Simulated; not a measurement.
input.yaml:

```yaml
crystal:
  lattice:
    - [4.0850505604, 0.0, 0.0]
    - [-2.0425252802, 3.5377575611, 0.0]
    - [0.0, 0.0, 6.937088437]
  atoms:
    - { symbol: Eu, position: [0.0, 0.0, 0.0], spin: 7.47 }
    - { symbol: P, position: [0.6666666667, 0.3333333333, 0.7304666549] }
    - { symbol: P, position: [0.3333333333, 0.6666666667, 0.2695333451] }
    - { symbol: Zn, position: [0.6666666667, 0.3333333333, 0.3665357929] }
    - { symbol: Zn, position: [0.3333333333, 0.6666666667, 0.6334642071] }
basis:
  ecutwfc: 500
  ecutrho_ratio: 4
kpoints:
  mp_grid: { grid: [8, 8, 4] }
hamiltonian:
  xc: r2scan
scf:
  occupations: { method: gaussian, width: 0.05 }
output:
  forces: true
  stress: true
  eigenvalues: true
  populations: true
magnetization:
  spin_polarized: true
relax:
  f_tol: 0.01
  max_steps: 40
  cell: { stress_tol: 0.1, fix: [volume] }
```

Launched as:
```sh
dft run input.yaml --threads 4 --pin off --max-ram 7168MiB --backend cpu --events-out ev --progress --plain --runs-dir out
```

The chain of runs began from a structure of the Materials Project database, expanded in volume; all values here are this work's own. Such entries can be computed or ordered models and not known phases.

Task: What will the run give?

Result: Energy lowered by 0.1 meV/atom, pressure -1.3 GPa, gap on the mesh zero (metallic), site spin moments Eu 6.80 μB (r²SCAN, scalar-relativistic).

Task: About how long does the run take on 4 threads of Arm Neoverse V2 (shared host), and how much memory does it need?

Result: About 44 s, with a peak of 0.84 GiB.

Output, machine lines left out:

```
Eu: projections on atomic orbitals take those of the free atom [Kr 4d10] 4f7 5s2 5p6 5d0 6s2, of charge +0.00 (hamiltonian.pseudopotentials.projection_atoms); the dataset's partial waves leave at most 1.0e-3 of an orbital's norm unspanned inside its sphere
Pseudopotentials: kind: paw
Pseudopotential: Eu, paw, valence charge 17, recommended cutoff 500 eV (meta_gga), Eu.paw
Pseudopotential: P, paw, valence charge 5, recommended cutoff 500 eV (meta_gga), P.paw
Pseudopotential: Zn, paw, valence charge 12, recommended cutoff 500 eV (meta_gga), Zn.paw
Crystal: 5 atoms, lattice volume = 100.254 Å³
Basis set: ecut = 500 eV, 2575 PW (Γ), exchange–correlation on 120×120×216 points (64 copies of the dense FFT grid, shifted against one another)
Bands: 36, of which v1, the nominal top of the filled ones, is band 26 counted from 1 (25 counted from 0)
Symmetry: 12 space group operations
Space group: P-3m1 (ITA 164), of the structure as read, at distance tolerance 4.6e-5 Å
Magnetic group: BNS 164.85 (UNI 1315), of the structure as read, at distance tolerance 4.6e-5 Å
k-points: 35 of 256
Initial density: superposition of atomic densities (chi_scale 0.1, normalization cell)
Starting moments: Σ|m| = 7.47 μB on 1 of 5 sites
Initial wavefunctions: pseudopotential atomic-orbital guess
Functional: x = r2scan, c = r2scan; τ floored in thin density (d = 2e-4 eV/Å³)
```

```
SCF iter   1: F=—  HF=-16953.751068 eV  |F-HF|=—  |Δ(HF+E_count)|=         —  Δρ=3.73e-2 (↑3.73e-2 ↓2.52e-2)  dr2=4.66e0  dr2_τ=1.05e-2  dr2_m=4.73e-1  M=6.997 μB ∫|m|=7.128 μB
Mixer restart at iter 1: flushing history
SCF iter   2: F=—  HF=-16953.846421 eV  |F-HF|=—  |Δ(HF+E_count)|=   9.54e-2  Δρ=1.59e-2 (↑1.59e-2 ↓1.58e-2)  dr2=2.42e0  dr2_τ=6.85e-3  dr2_m=1.76e-3  M=7.000 μB ∫|m|=7.168 μB  κ⁻¹=1.0e0(r=1)
SCF iter   3: F=—  HF=-16953.941067 eV  |F-HF|=—  |Δ(HF+E_count)|=   9.46e-2  Δρ=9.85e-3 (↑9.85e-3 ↓9.52e-3)  dr2=9.14e-1  dr2_τ=1.49e-3  dr2_m=1.26e-3  M=7.000 μB ∫|m|=7.204 μB  κ⁻¹=1.9e-1(r=2)
SCF iter   4: F=—  HF=-16954.158190 eV  |F-HF|=—  |Δ(HF+E_count)|=   2.17e-1  Δρ=5.27e-3 (↑5.27e-3 ↓3.50e-3)  dr2=1.65e-1  dr2_τ=7.62e-4  dr2_m=2.32e-3  M=7.000 μB ∫|m|=7.218 μB  κ⁻¹=1.2e-2(r=3)
SCF iter   5: F=—  HF=-16954.184020 eV  |F-HF|=—  |Δ(HF+E_count)|=   2.58e-2  Δρ=4.69e-3 (↑4.69e-3 ↓3.29e-3)  dr2=1.34e-1  dr2_τ=4.44e-4  dr2_m=1.22e-3  M=7.000 μB ∫|m|=7.201 μB  κ⁻¹=1.2e-3(r=4)
SCF iter   6: F=—  HF=-16954.199047 eV  |F-HF|=—  |Δ(HF+E_count)|=   1.50e-2  Δρ=2.93e-3 (↑2.34e-3 ↓2.93e-3)  dr2=2.25e-2  dr2_τ=4.17e-4  dr2_m=4.27e-3  M=7.000 μB ∫|m|=7.153 μB  κ⁻¹=5.6e-4(r=5)
SCF iter   7: F=—  HF=-16954.190244 eV  |F-HF|=—  |Δ(HF+E_count)|=   8.80e-3  Δρ=1.65e-3 (↑1.65e-3 ↓1.32e-3)  dr2=6.43e-3  dr2_τ=9.85e-5  dr2_m=1.84e-4  M=7.000 μB ∫|m|=7.150 μB  κ⁻¹=3.7e-4(r=6)
SCF iter   8: F=—  HF=-16954.193404 eV  |F-HF|=—  |Δ(HF+E_count)|=   3.16e-3  Δρ=1.22e-3 (↑1.22e-3 ↓9.96e-4)  dr2=3.41e-3  dr2_τ=3.32e-5  dr2_m=4.91e-5  M=7.000 μB ∫|m|=7.156 μB  κ⁻¹=3.2e-4(r=7)
SCF iter   9: F=—  HF=-16954.198809 eV  |F-HF|=—  |Δ(HF+E_count)|=   5.40e-3  Δρ=1.08e-3 (↑1.08e-3 ↓3.71e-4)  dr2=1.37e-3  dr2_τ=5.45e-6  dr2_m=2.29e-4  M=7.000 μB ∫|m|=7.159 μB  κ⁻¹=2.0e-5(r=8)
...
SCF 1 converged in 20 iterations: F = -16954.200416 eV  dr2 = 9.08e-8
SCF 2 converged in 10 iterations: F = -16954.200663 eV  dr2 = 1.27e-8
...
SCF iter   7: F=—  HF=-16954.200669 eV  |F-HF|=—  |Δ(HF+E_count)|=  9.97e-10  Δρ=2.02e-7 (↑1.83e-7 ↓2.02e-7)  dr2=3.06e-10  dr2_τ=2.06e-12  dr2_m=1.48e-12  M=7.000 μB ∫|m|=7.160 μB  κ⁻¹=2.7e-4(r=6)
SCF iter   8: F=—  HF=-16954.200669 eV  |F-HF|=—  |Δ(HF+E_count)|=  6.51e-10  Δρ=2.20e-7 (↑2.20e-7 ↓1.79e-7)  dr2=1.26e-10  dr2_τ=7.76e-12  dr2_m=6.96e-12  M=7.000 μB ∫|m|=7.160 μB  κ⁻¹=1.3e-4(r=7)
SCF iter   9: F=-16954.200669 eV  HF=-16954.200669 eV  |F-HF|=7.75e-10  |Δ(HF+E_count)|=  5.82e-11  Δρ=2.41e-7 (↑2.41e-7 ↓1.66e-7)  dr2=9.40e-11  dr2_τ=6.38e-12  dr2_m=1.17e-11  M=7.000 μB ∫|m|=7.160 μB
SCF 3 converged in 9 iterations: F = -16954.200669 eV  dr2 = 9.40e-11
```

```
SCF converged after 9 iterations
Magnetization: 7.0000 μB (29.0000 up, 22.0000 down)
Absolute magnetization: 7.1635 μB (∫|ρ↑−ρ↓|, with the PAW one-centre terms)
Per-site moments (μB) at R_I (Å): [(6.80294, 1.24293), (-0.02612, 1.01090), (-0.02612, 1.01090), (0.00032, 1.01090), (0.00032, 1.01090)]
Free energy (F): -16954.200669 eV
E sigma→0 (E₀):  -16954.199999 eV
Entropy (-TS):   -0.001340 eV (-0.268 meV/atom)
Fermi energy:    10.279543 eV
--- Per-component energies (eV) ---
  E_band       = 69.641143
  E_kinetic    = 754.863780
  E_local      = -5666.483681  (includes V_loc(G=0)·N_el)
  E_nonlocal   = 1770.469563
  E_hartree    = 2351.628887
  E_xc         = -538.200456
  E_vxc        = -466.109742  (∫ρ·V_xc dr)
  E_paw        = -11255.455366  (= ΣΔE_a)
  E_vpaw       = -1051.115505  (= ΣTr[D̂ρ^β])
  E_aug_tail   = -0.000105  (compensation charges beyond the density's cutoff)
  E_vtau       = 24.758693  (kinetic-family band-sum trace: ∫τ·v_τ [+ j·A + Jᵃ·Aᵃ] dr)
  E_ewald      = -4370.755772
  E_core_change = -0.266178  (= ΣΔE_core)
  E_smearing   = -0.001340  (= −TS)
--- Forces (eV/Å), atoms counted from 1 ---
  atom   1  Eu     0.00000000     0.00000000     0.00000000
  atom   2  P      0.00000000     0.00000000     0.00044353
  atom   3  P      0.00000000     0.00000000    -0.00044353
  atom   4  Zn     0.00000000     0.00000000    -0.00005736
  atom   5  Zn     0.00000000     0.00000000     0.00005736
--- Stress (GPa, compression-positive) ---
       -1.314268       0.000000       0.000000
        0.000000      -1.314268       0.000000
        0.000000       0.000000      -1.351375
  P = ⅓ Tr σ = -1.3266 GPa (-13.266 kbar)
--- Relaxed structure (2 steps of the walk, 2 accepted, 1 SCFs on fresh bases) ---
  F+E_penalty+E_count = -16954.20066877 eV   max|allowed force component| = 4.435e-4 eV/Å   (the final SCF, on the basis selected at the relaxed cell)
  cell:  # Å, volume = 100.2542 Å³
    - [4.08239, 0.0, 0.00000]
    - [-2.04120, 3.53546, 0.00000]
    - [0.00000, 0.00000, 6.94613]
  atoms:
    - { symbol: Eu, position: [0.00000, 0.00000, 0.00000] }
    - { symbol: P, position: [0.66667, 0.33333, 0.72975] }
    - { symbol: P, position: [0.33333, 0.66667, 0.27025] }
    - { symbol: Zn, position: [0.66667, 0.33333, 0.36687] }
    - { symbol: Zn, position: [0.33333, 0.66667, 0.63313] }
--- Löwdin populations: 5 sites ---
  site symbol       q [e]    m [muB]
     0     Eu     17.0580     7.0662
     1      P      6.0284    -0.0466
     2      P      6.0284    -0.0466
     3     Zn     10.7110     0.0024
     4     Zn     10.7110     0.0024
```

Without a U or exact exchange the f states pile up at the Fermi level, so the metal found here may be the functional's error. For elements this heavy, spin–orbit coupling would shift levels and gaps; it isn't included here. Site moments are of spin, integrated over atomic spheres. Only parallel moments were tried, so the real magnetic order may be another.
